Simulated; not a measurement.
**SiO2 with an Si vacancy — gradients and hyperfine constants around a point defect**

Defect: an Si vacancy, cell charge -2, 53 atoms; a supercell of SiO2 (quartz type, P3_121) built from an entry of the Crystallography Open Database (COD), with the ions relaxed around the defect (PBE).

```
CELL_PARAMETERS angstrom
7.37370 4.25721 0.00000
-7.37370 4.25721 0.00000
0.00000 0.00000 10.81820
ATOMIC_POSITIONS crystal
Si 0.17452 0.82548 0.66667
Si 0.51221 0.48779 0.16667
Si 0.50750 0.49250 0.66667
Si 0.84334 0.15666 0.16667
Si 0.84298 0.15702 0.66667
Si 0.17829 0.35762 0.32837
Si 0.17518 0.35661 0.84157
Si 0.51283 0.02497 0.31650
Si 0.50905 0.02329 0.83602
Si 0.85773 0.69165 0.32718
Si 0.84313 0.68677 0.83948
Si 0.30835 0.14227 0.00615
Si 0.31323 0.15687 0.49385
Si 0.64238 0.82171 0.00497
Si 0.64339 0.82482 0.49176
Si 0.97503 0.48717 0.01684
Si 0.97671 0.49095 0.49732
O 0.18146 0.22457 0.43652
O 0.18806 0.22613 0.94424
O 0.51261 0.88990 0.42891
O 0.51767 0.88935 0.93757
O 0.84057 0.55180 0.44009
O 0.85103 0.55767 0.94531
O 0.43640 0.28611 0.11281
O 0.43877 0.29519 0.60399
O 0.76681 0.94949 0.11727
O 0.77115 0.96043 0.60275
O 0.06436 0.57461 0.14680
O 0.10324 0.62646 0.60772
O 0.38292 0.48705 0.27808
O 0.37040 0.48434 0.77430
O 0.73236 0.16379 0.28737
O 0.70635 0.14908 0.77336
O 0.06193 0.82410 0.28489
O 0.03812 0.81673 0.77442
O 0.17590 0.93807 0.04845
O 0.18327 0.96188 0.55891
O 0.51295 0.61708 0.05525
O 0.51566 0.62960 0.55903
O 0.83621 0.26764 0.04597
O 0.85092 0.29365 0.55997
O 0.44233 0.14897 0.38803
O 0.44820 0.15943 0.89325
O 0.77387 0.81194 0.38910
O 0.77543 0.81854 0.89682
O 0.11065 0.48233 0.39577
O 0.11010 0.48739 0.90442
O 0.42539 0.93564 0.18653
O 0.37354 0.89676 0.72562
O 0.71389 0.56360 0.22053
O 0.70481 0.56123 0.72934
O 0.05051 0.23319 0.21606
O 0.03957 0.22885 0.73059
```

Atom numbers follow the list; atoms alike are taken as one site, whose name carries the number of the first.

The vacancy sits at fractional position (0.1768, 0.8232, 0.1667).

Level of theory: DFT, PBE, plane waves and PAW, scalar-relativistic, collinear spin, 420 eV cutoff, Γ-centred 3×3×2 k-points, Fermi–Dirac smearing 0.01 eV, cell charge -2. Start moments as typed (μB): 0 0 0 0 0 0 0 0 0 0 0 0 0 0 0 0 0 0 0 0 0 0 0 0 0 0 0 0.5 0 0 0 0 0 0.5 0 0.5 0 0 0 0 0 0 0 0 0 0 0 0.5 0 0 0 0 0 by atom.

Conventions: |V_zz| ≥ |V_yy| ≥ |V_xx|, η = (V_xx − V_yy)/V_zz, C_Q = eQV_zz/h.

Moments used: Q(17O) = -25.58 mb. A dash for C_Q marks nuclei without such a moment.

A_iso = (2μ₀/3) g_e μB g_N μN ρ_s(0)/(2S h), the Fermi-contact part, from the all-electron spin density at the nucleus; none is given for heavy atoms that carry spin.

The last gradient column comes from a run on the pure host: its own cell of 9 atoms at the same lattice, PBE, 6×6×5 k-points, ions relaxed with PBE. Small differences can come from the two k-meshes.

(1) What gradients do the nuclei at and around the defect feel?

Results:

(1) The cell carries 2 unpaired electrons (S = 1).

```json
{"site": "O34", "atoms alike": "2", "distance (Å)": "1.61", "V_zz (10²¹ V/m²)": "11.29", "η": "0.85", "C_Q (MHz)": "-6.98", "V_zz (η) in the pure host": "9.34 (0.25)", "m (μB)": "0.37", "A_iso (MHz)": "-17.2 (17O)"}
{"site": "O28", "atoms alike": "2", "distance (Å)": "1.85", "V_zz (10²¹ V/m²)": "9.76", "η": "0.99", "C_Q (MHz)": "-6.04", "V_zz (η) in the pure host": "9.34 (0.25)", "m (μB)": "0.30", "A_iso (MHz)": "-25.6 (17O)"}
{"site": "Si10", "atoms alike": "2", "distance (Å)": "2.93", "V_zz (10²¹ V/m²)": "-4.60", "η": "0.35", "C_Q (MHz)": "–", "V_zz (η) in the pure host": "0.63 (0.56)", "m (μB)": "0.00", "A_iso (MHz)": "12.7 (29Si)"}
{"site": "Si8", "atoms alike": "2", "distance (Å)": "2.97", "V_zz (10²¹ V/m²)": "-4.67", "η": "0.25", "C_Q (MHz)": "–", "V_zz (η) in the pure host": "0.63 (0.56)", "m (μB)": "0.00", "A_iso (MHz)": "7.8 (29Si)"}
{"site": "O24", "atoms alike": "2", "distance (Å)": "3.47", "V_zz (10²¹ V/m²)": "9.71", "η": "0.13", "C_Q (MHz)": "-6.01", "V_zz (η) in the pure host": "9.34 (0.25)", "m (μB)": "0.00", "A_iso (MHz)": "1.4 (17O)"}
{"site": "O23", "atoms alike": "2", "distance (Å)": "3.50", "V_zz (10²¹ V/m²)": "9.84", "η": "0.22", "C_Q (MHz)": "-6.09", "V_zz (η) in the pure host": "9.34 (0.25)", "m (μB)": "0.00", "A_iso (MHz)": "0.2 (17O)"}
{"site": "O21", "atoms alike": "2", "distance (Å)": "3.64", "V_zz (10²¹ V/m²)": "9.95", "η": "0.19", "C_Q (MHz)": "-6.15", "V_zz (η) in the pure host": "9.34 (0.25)", "m (μB)": "0.00", "A_iso (MHz)": "0.1 (17O)"}
{"site": "O20", "atoms alike": "2", "distance (Å)": "3.86", "V_zz (10²¹ V/m²)": "9.70", "η": "0.18", "C_Q (MHz)": "-6.00", "V_zz (η) in the pure host": "9.34 (0.25)", "m (μB)": "0.01", "A_iso (MHz)": "0.1 (17O)"}
{"site": "O22", "atoms alike": "2", "distance (Å)": "3.96", "V_zz (10²¹ V/m²)": "8.59", "η": "0.31", "C_Q (MHz)": "-5.31", "V_zz (η) in the pure host": "9.34 (0.25)", "m (μB)": "0.00", "A_iso (MHz)": "0.5 (17O)"}
{"site": "O27", "atoms alike": "2", "distance (Å)": "6.29", "V_zz (10²¹ V/m²)": "9.70", "η": "0.22", "C_Q (MHz)": "-6.00", "V_zz (η) in the pure host": "9.34 (0.25)", "m (μB)": "0.00", "A_iso (MHz)": "0.0 (17O)"}
{"site": "Si5", "atoms alike": "1", "distance (Å)": "7.31", "V_zz (10²¹ V/m²)": "0.99", "η": "0.49", "C_Q (MHz)": "–", "V_zz (η) in the pure host": "0.63 (0.56)", "m (μB)": "0.00", "A_iso (MHz)": "0.0 (29Si)"}
```

The nearest sites are listed, then the nearest (where missing) and the farthest of each element: 11 of 29 sites, with |V_zz| up to 9.81 on the others.

Against the pure host, among the host's own atoms, the gradient tensor moves most on O34 at 1.61 Å, by 12.92 along its most changed direction (V_zz from 9.34 to 11.29, now along another axis); on Si5, the farthest listed (7.31 Å), it moves by 0.44. On O34, Si10 and Si8 the largest value lies along another axis than in the host, so the two V_zz can't be compared directly.

The defect repeats with the cell of 53 atoms, so it feels its images. O27 and Si5 lie about as near to a second image as to the first, so V_zz and η there (zeros too) aren't those beside a lone defect. The relaxation keeps the symmetry of the vacancy's site, so distortions that break it, Jahn–Teller ones too, aren't explored. A uniform background compensates the cell's charge. With a gap of 0.4 eV on this mesh, small gradients can still move by 0.1 × 10²¹ V/m² or more as the k-mesh gets denser. Where η is near 1 the sign of V_zz means little. Semilocal functionals spread defect spins too far and underestimate core polarisation.

Of two timed runs behind this (inputs of 9 to 53 atoms), the shorter took 70 s of wall time and the longer 9.7 min, on 1 to 4 threads of Arm Neoverse N1 or Intel Xeon Platinum 8175M (Skylake/Cascade Lake). Launch command of the longer: `dft run input.yaml --threads 4 --pin off --max-ram 8192MiB --backend cpu --events-out ev --progress --plain --runs-dir out`. The machines were shared, so the times are rough. The program was a development build.
